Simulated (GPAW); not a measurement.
# GeI2 (P-3m1) in GPAW: convergence with smearing width (eV)

Aim: find how far smearing width (eV) must go before the results for GeI2 settle, at PBE. This setting moves, with any that are tied to it; all else stays.

All numbers are computed with GPAW 26.7.0; they aren't measurements. Logs are shortened: lines on timing, memory, paths and dates and some standing lists are left out, and cuts for length are marked. The log counts tension as positive stress, the text compression.

### Step 1. The crystal as given

It takes space group P-3m1 (No. 164, trigonal). Conventional cell: a = 4.130 Å, b = 4.130 Å, c = 6.790 Å, α = 90.00°, β = 90.00°, γ = 120.00°. I (site symmetry 3m) is surrounded by 3 Ge at 2.93 Å. Around Ge (site symmetry -3m) lie 6 I at 2.93 Å.

### Step 2. With smearing width (eV) 0.5

The input, run.py:

```python
from ase.dft.bandgap import bandgap
from ase.io import read, write
from ase.units import GPa
from gpaw import GPAW, PW

atoms = read('GeI2.xyz')

calc = GPAW(mode=PW(600),
            xc='PBE',
            kpts={'size': (6, 6, 3), 'gamma': True},
            occupations={'name': 'methfessel-paxton', 'order': 0, 'width': 0.5},
            nbands=19,
            convergence={'density': 1e-05, 'energy': 1e-05},
            maxiter=100,
            txt='gpaw.txt')
atoms.calc = calc
energy = atoms.get_potential_energy()
forces = atoms.get_forces()
stress = atoms.get_stress()
calc.write('gs.gpw')
write('result.traj', atoms)
print(f'Energy: {energy:.6f} eV')
print('Forces (eV/A):')
print(forces.round(4))
print('Stress (GPa):', (stress / GPa).round(3))
print('Fermi level:', round(calc.get_fermi_level(), 4), 'eV')
print(f'Gap: {bandgap(calc)[0]:.4f} eV, direct: {bandgap(calc, direct=True)[0]:.4f} eV')
```

The input, GeI2.xyz:

```xyz
3
Lattice="4.1300000000 0.0000000000 0.0000000000 -2.0650000000 3.5766849176 0.0000000000 0.0000000000 0.0000000000 6.7900000000" Properties=species:S:1:pos:R:3 pbc="T T T"
I      2.0650000002      1.1922283057      5.0925000000
I     -0.0000000002      2.3844566119      1.6975000000
Ge     0.0000000000      0.0000000000      0.0000000000
```

Potentials or basis: GPAW PAW data sets (gpaw-data 1.2.1), pw.

Started as:

```console
$ OMP_NUM_THREADS=1 python run.py
```

gpaw.txt:

```text
__  _  _
 | _ |_)|_||  |
 |__||  | ||/\| - 26.7.0

Input parameters:
  mode=PW(ecut=600.0),
  convergence={'density': 1e-05, 'energy': 1e-05},
  kpts=MonkhorstPack(size=(6, 6, 3), gamma=True),
  maxiter=100,
  nbands=19,
  occupations=Occupations(name='methfessel-paxton', order=0, width=0.5),
  xc=XC(name='PBE')

Diagonalizing LCAO Hamiltonian
Converting LCAO to pw mode

             I

         I

       Ge

Atoms  # Å, Bohr magnetons
|   | symbol |         x |        y |        z |    initial magnetic moments |
|---|--------|-----------|----------|----------|-----------------------------|
| 0 |      I |  2.065000 | 1.192228 | 5.092500 | ( 0.0000,  0.0000,  0.0000) |
| 1 |      I | -0.000000 | 2.384457 | 1.697500 | ( 0.0000,  0.0000,  0.0000) |
| 2 |     Ge |  0.000000 | 0.000000 | 0.000000 | ( 0.0000,  0.0000,  0.0000) |

Unit cell  # Å
| periodic |         x |        y |        z |  lengths |     angles |
|----------|-----------|----------|----------|----------|------------|
|      yes |  4.130000 | 0.000000 | 0.000000 | 4.130000 |  90.000000 |
|      yes | -2.065000 | 3.576685 | 0.000000 | 4.130000 |  90.000000 |
|      yes |  0.000000 | 0.000000 | 6.790000 | 6.790000 | 120.000000 |

Number of symmetries: 12
Symmetry operations  # r_c * U_cc + t_c -> r_c
|    | kind |            matrix            |
|----|------|------------------------------|
|  0 |  σ   |  1, 1, 0,  0,-1, 0,  0, 0, 1 |
|  1 |  S6  |  1, 1, 0, -1, 0, 0,  0, 0,-1 |
|  2 |  E   |  1, 0, 0,  0, 1, 0,  0, 0, 1 |
|  3 |  C2  |  1, 0, 0, -1,-1, 0,  0, 0,-1 |
|  4 |  C2  |  0, 1, 0,  1, 0, 0,  0, 0,-1 |
|  5 |  C3  |  0, 1, 0, -1,-1, 0,  0, 0, 1 |
|  6 |  S6  |  0,-1, 0,  1, 1, 0,  0, 0,-1 |
|  7 |  σ   |  0,-1, 0, -1, 0, 0,  0, 0, 1 |
|  8 |  σ   | -1, 0, 0,  1, 1, 0,  0, 0, 1 |
|  9 |  i   | -1, 0, 0,  0,-1, 0,  0, 0,-1 |
| 10 |  C3  | -1,-1, 0,  1, 0, 0,  0, 0, 1 |
| 11 |  C2  | -1,-1, 0,  0, 1, 0,  0, 0,-1 |

BZ-sampling:
  Number of BZ points: 108
  Number of IBZ points: 17

  Monkhorst-Pack size: [6, 6, 3]
  Monkhorst-Pack shift: [0.08333333333333333, 0.08333333333333333, 0.0]

K-points  # in reciprocal-cell coordinates
|     |                                coordinates |     weight |
|-----|--------------------------------------------|------------|
|   0 | (  0.00000000,   0.00000000,   0.00000000) | 0.00925926 |
|   1 | (  0.00000000,   0.00000000,   0.33333333) | 0.01851852 |
|   2 | (  0.16666667,   0.00000000,  -0.33333333) | 0.05555556 |
|   3 | (  0.16666667,   0.00000000,   0.00000000) | 0.05555556 |
|   4 | (  0.16666667,   0.00000000,   0.33333333) | 0.05555556 |
|   5 | (  0.33333333,  -0.16666667,   0.00000000) | 0.05555556 |
|   6 | (  0.33333333,  -0.16666667,   0.33333333) | 0.11111111 |
|   7 | (  0.33333333,   0.00000000,  -0.33333333) | 0.05555556 |
|   8 | (  0.33333333,   0.00000000,   0.00000000) | 0.05555556 |
|   9 | (  0.33333333,   0.00000000,   0.33333333) | 0.05555556 |
| ... |                                            |            |
|  16 | (  0.50000000,   0.50000000,   0.33333333) | 0.05555556 |

Plane wave coefficients: 3386
Cutoff: 600.0 eV

Spin-components: 1 (collinear spins)
Bands:           19
Projectors:      15
Spin-degeneracy: 2
Datatype:        complex128

Parallelization:
  kpt:    1
  domain: 1
  band:   1

Density:
  Valence electrons: 18.0
  Components: 1
  Grid points: [24 24 40]
  Charge: 0.0  # |e|

Potential:
  Grid points: [24 24 40]

species:
  I:
    name:    Iodine
    Z:       53.0
    valence: 7
    core:    46
    charge:  0.0  # [|e|]
    compensation charges:
      type: gauss
      rc: 0.37  # [Å]
      lmax: 2
    cutoffs:
      filter: 2.06  # [Å]
      core: 2.90  # [Å]
    projectors
    | kind |    occ | energy [eV] | rcut [Å] |
    |------|--------|-------------|----------|
    |   5s |  2.000 |     -17.382 |    1.164 |
    |   5p |  5.000 |      -7.088 |    1.164 |
    |    s |        |       9.829 |    1.164 |
    |    p |        |      20.123 |    1.164 |
    |    d |        |       0.000 |    1.164 |

    Using partial waves for I as LCAO basis

  Ge:
    name:    Germanium
    Z:       32.0
    valence: 4
    core:    28
    charge:  0.0  # [|e|]
    compensation charges:
      type: gauss
      rc: 0.32  # [Å]
      lmax: 2
    cutoffs:
      filter: 1.77  # [Å]
      core: 3.42  # [Å]
    projectors
    | kind |    occ | energy [eV] | rcut [Å] |
    |------|--------|-------------|----------|
    |   4s |  2.000 |     -11.726 |    1.005 |
    |   4p |  2.000 |      -3.896 |    1.005 |
    |    s |        |      15.485 |    1.005 |
    |    p |        |      23.315 |    1.005 |
    |    d |        |       0.000 |    1.005 |

    Using partial waves for Ge as LCAO basis

Reference energy: -444179.229185  # eV

eigensolver:
  PPCG
  Converge bands: occupied
  niter=2

density mixing:
  MSR1-Mixer
  Pratt-step length: 0.05
  Maximum mixing coefficient: 0.75
  Old densities: 10
  SVD Regularization: 0.005
  Good broyden scale: 1.0
  Trust region scale: 1.0
  Backstep threshold: 4.0
  History deletion threshold: 6.0
  Fourier metric: weight=20.0, sigma=0.015

occupation numbers:
  Methfessel-Paxton:
    width: 0.5000  # eV
    order: 0

poisson solver:
  ecut: 4800.0  # eV

xc functional:
[... 9 lines left out ...]
|iter     | |      energy | eigst |  dens |
|---------|-|-------------|-------|-------|
|iter:   1| |   -8.417337 | -0.75 |       |
|iter:   2| |   -8.413739 | -2.84 | -1.41 |
|iter:   3| |   -8.401679 | -3.26 | -1.45 |
|iter:   4| |   -8.401091 | -3.78 | -1.88 |
|iter:   5| |   -8.401157 | -5.05 | -2.55 |
|iter:   6| |   -8.401201c| -5.70 | -2.83 |
|iter:   7| |   -8.401210c| -6.77 | -3.42 |
|iter:   8| |   -8.401210c| -7.99c| -4.17 |
|iter:   9| |   -8.401210c| -8.08c| -4.87 |
|iter:  10| |   -8.401210c| -8.80c| -5.46c|

Converged in 10 steps
Energy contributions relative to reference atoms: (reference = -444179.229185)

Energy contributions:
  Kinetic:          23.752252
  Coulomb:         -22.383632
  Zero:             -0.037427
  External:          0.000000
  Xc:               -9.732068
  Entropy:          -0.000672
  Spinorbit:         0.000000
  ----------------------------
  Free energy:      -8.401546
  Extrapolated:     -8.401210

dipole moment: (-6.794574, -11.768547, -22.341481)  # |e|*Ang

Fermi level: 5.104
Eigenvalues  # (at kpt = [0.000, 0.000, 0.000])
| band index |      eig [eV] | occ [0-2] |
|------------|---------------|-----------|
|          0 |        -9.389 |     2.000 |
|          1 |        -8.293 |     2.000 |
|          2 |        -3.060 |     2.000 |
|          3 |         2.631 |     2.000 |
|          4 |         2.631 |     2.000 |
|          5 |         2.777 |     2.000 |
[... 9 lines left out ...]
|         15 |        11.536 |     0.000 |
|         16 |        11.816 |     0.000 |
|        ... |               |           |
|         18 |        12.786 |     0.000 |

Gap: 1.941 eV
Transition (v -> c):
  (s=0, k=4, n=8, [0.17, 0.00, 0.33]) -> (s=0, k=1, n=9, [0.00, 0.00, 0.33])
Direct/indirect transitions are different
Direct gap: 2.153 eV
Transition at: (s=0, k=1, n=8, [0.00, 0.00, 0.33])

Forces  # eV/Ang
|        x |        y |        z |
|----------|----------|----------|
|  0.00000 |  0.00000 | -0.48084 |  # I    0
| -0.00000 | -0.00000 |  0.48084 |  # I    1
|  0.00000 |  0.00000 |  0.00000 |  # Ge   2

Stress tensor  # eV/Ang^3
|         x |         y |         z |
|-----------|-----------|-----------|
| -0.026055 |  0.000000 |  0.000000 |
|  0.000000 | -0.026055 |  0.000000 |
|  0.000000 |  0.000000 | -0.025141 |

# Writing to gs.gpw (mode='')
```

stdout:

```text
Energy: -8.401210 eV
Forces (eV/A):
[[ 0.      0.     -0.4808]
 [-0.     -0.      0.4808]
 [ 0.      0.      0.    ]]
Stress (GPa): [-4.175 -4.175 -4.028  0.     0.     0.   ]
Fermi level: 5.1037 eV
Gap: 1.9415 eV, direct: 2.1534 eV
```

Run time: 13 s. Hardware: 1 thread of Intel Xeon Platinum 8488C (Sapphire Rapids), shared host; peak memory 0.18 GiB.

What came out:

```
Free energy            : -8.4015 eV
Pressure               : 4.1 GPa
Largest force          : 0.481 eV/Å
Band gap on the k mesh : 1.94 eV, indirect (least direct gap 2.15 eV)
```

### Step 3. With smearing width (eV) 0.3

Changes to run.py since step 2:

```diff
@@ -10,3 +10,3 @@
             kpts={'size': (6, 6, 3), 'gamma': True},
-            occupations={'name': 'methfessel-paxton', 'order': 0, 'width': 0.5},
+            occupations={'name': 'methfessel-paxton', 'order': 0, 'width': 0.3},
             nbands=19,
```

GeI2.xyz is that of step 2.

Potentials or basis: GPAW PAW data sets (gpaw-data 1.2.1), pw.

Started as:

```console
$ OMP_NUM_THREADS=1 python run.py
```

It took 13 s on 1 thread of Intel Xeon Platinum 8488C (Sapphire Rapids), shared host; peak memory 0.18 GiB.

Results:

* Free energy: -8.4015 eV
* Pressure: 4.1 GPa
* Largest force: 0.481 eV/Å
* Band gap on the k mesh: 1.94 eV, indirect (least direct gap 2.15 eV)

### Step 4. With smearing width (eV) 0.2

Changes to run.py since step 3:

```diff
@@ -10,3 +10,3 @@
             kpts={'size': (6, 6, 3), 'gamma': True},
-            occupations={'name': 'methfessel-paxton', 'order': 0, 'width': 0.3},
+            occupations={'name': 'methfessel-paxton', 'order': 0, 'width': 0.2},
             nbands=19,
```

GeI2.xyz is that of step 3.

Started as:

```console
$ OMP_NUM_THREADS=1 python run.py
```

It took 13 s on 1 thread of Intel Xeon Platinum 8488C (Sapphire Rapids), shared host; peak memory 0.18 GiB.

It converged, with:

* Free energy: -8.4015 eV
* Pressure: 4.1 GPa
* Largest force: 0.481 eV/Å
* Band gap on the k mesh: 1.94 eV, indirect (least direct gap 2.15 eV)

### Step 5. With smearing width (eV) 0.15

Changes to run.py since step 4:

```diff
@@ -10,3 +10,3 @@
             kpts={'size': (6, 6, 3), 'gamma': True},
-            occupations={'name': 'methfessel-paxton', 'order': 0, 'width': 0.2},
+            occupations={'name': 'methfessel-paxton', 'order': 0, 'width': 0.15},
             nbands=19,
```

GeI2.xyz is that of step 4.

Started as:

```console
$ OMP_NUM_THREADS=1 python run.py
```

Wall time 13 s (1 thread of Intel Xeon Platinum 8488C (Sapphire Rapids), shared host); peak memory 0.18 GiB.

The run converged. Its results:

```yaml
Free_energy: -8.4015 eV
Pressure: 4.1 GPa
Largest_force: 0.481 eV/Å
Band_gap_on_the_k_mesh: 1.94 eV, indirect (least direct gap 2.15 eV)
```

### Step 6. With smearing width (eV) 0.1

Changes to run.py since step 5:

```diff
@@ -10,3 +10,3 @@
             kpts={'size': (6, 6, 3), 'gamma': True},
-            occupations={'name': 'methfessel-paxton', 'order': 0, 'width': 0.15},
+            occupations={'name': 'methfessel-paxton', 'order': 0, 'width': 0.1},
             nbands=19,
```

GeI2.xyz is that of step 5.

Potentials or basis: GPAW PAW data sets (gpaw-data 1.2.1), pw.

Started as:

```console
$ OMP_NUM_THREADS=1 python run.py
```

Wall time 14 s (1 thread of Intel Xeon Platinum 8488C (Sapphire Rapids), shared host); peak memory 0.18 GiB.

Results (log left out):

```
Free energy            : -8.4015 eV
Pressure               : 4.1 GPa
Largest force          : 0.481 eV/Å
Band gap on the k mesh : 1.94 eV, indirect (least direct gap 2.15 eV)
```

### Step 7. With smearing width (eV) 0.05

Changes to run.py since step 6:

```diff
@@ -10,3 +10,3 @@
             kpts={'size': (6, 6, 3), 'gamma': True},
-            occupations={'name': 'methfessel-paxton', 'order': 0, 'width': 0.1},
+            occupations={'name': 'methfessel-paxton', 'order': 0, 'width': 0.05},
             nbands=19,
```

GeI2.xyz is that of step 6.

Started as:

```console
$ OMP_NUM_THREADS=1 python run.py
```

Wall time 13 s (1 thread of Intel Xeon Platinum 8488C (Sapphire Rapids), shared host); peak memory 0.18 GiB.

The run converged. Its results:

| Property | Result |
| --- | --- |
| Free energy | -8.4015 eV |
| Pressure | 4.1 GPa |
| Largest force | 0.481 eV/Å |
| Band gap on the k mesh | 1.94 eV, indirect (least direct gap 2.15 eV) |

### Step 8. With smearing width (eV) 0.025

Changes to run.py since step 7:

```diff
@@ -10,3 +10,3 @@
             kpts={'size': (6, 6, 3), 'gamma': True},
-            occupations={'name': 'methfessel-paxton', 'order': 0, 'width': 0.05},
+            occupations={'name': 'methfessel-paxton', 'order': 0, 'width': 0.025},
             nbands=19,
```

GeI2.xyz is that of step 7.

Started as:

```console
$ OMP_NUM_THREADS=1 python run.py
```

Run time: 13 s. Hardware: 1 thread of Intel Xeon Platinum 8488C (Sapphire Rapids), shared host; peak memory 0.18 GiB.

The run converged. Its results:

- Free energy: -8.4015 eV
- Pressure: 4.1 GPa
- Largest force: 0.481 eV/Å
- Band gap on the k mesh: 1.94 eV, indirect (least direct gap 2.15 eV)

### Step 9. With smearing width (eV) 0.01

Changes to run.py since step 8:

```diff
@@ -10,3 +10,3 @@
             kpts={'size': (6, 6, 3), 'gamma': True},
-            occupations={'name': 'methfessel-paxton', 'order': 0, 'width': 0.025},
+            occupations={'name': 'methfessel-paxton', 'order': 0, 'width': 0.01},
             nbands=19,
```

GeI2.xyz is that of step 8.

Potentials or basis: GPAW PAW data sets (gpaw-data 1.2.1), pw.

Started as:

```console
$ OMP_NUM_THREADS=1 python run.py
```

Run time: 13 s. Hardware: 1 thread of Intel Xeon Platinum 8488C (Sapphire Rapids), shared host; peak memory 0.18 GiB.

The run converged. Its results:

```
Free energy            : -8.4015 eV
Pressure               : 4.1 GPa
Largest force          : 0.481 eV/Å
Band gap on the k mesh : 1.94 eV, indirect (least direct gap 2.15 eV)
```

### Step 10. The series at a glance

```csv
smearing width (eV),"energy less the tightest run, at zero smearing (meV/atom)",SCF cycles,CPU time (s),peak memory (GiB)
0.5,0.09,10,13,0.18
0.3,0.00,10,13,0.18
0.2,0.00,10,13,0.18
0.15,0.00,10,13,0.18
0.1,0.00,10,14,0.18
0.05,0.00,10,13,0.18
0.025,0.00,10,13,0.18
0.01,0.00,10,13,0.18
```

Against the tightest run, the energy stays within 1 meV/atom from 0.5 on. The tightest run that finished is the yardstick and may itself not be fully converged.

Caveats: spin-orbit coupling is left out, which moves the levels of the heavy elements; an odd mesh through Γ misses points on the zone boundary, where band edges often lie; the cell's inner coordinates are idealised or old, which leaves forces on the atoms; this functional lacks dispersion, which binds the layers, so the pressure and a relaxed spacing across them are unreliable.
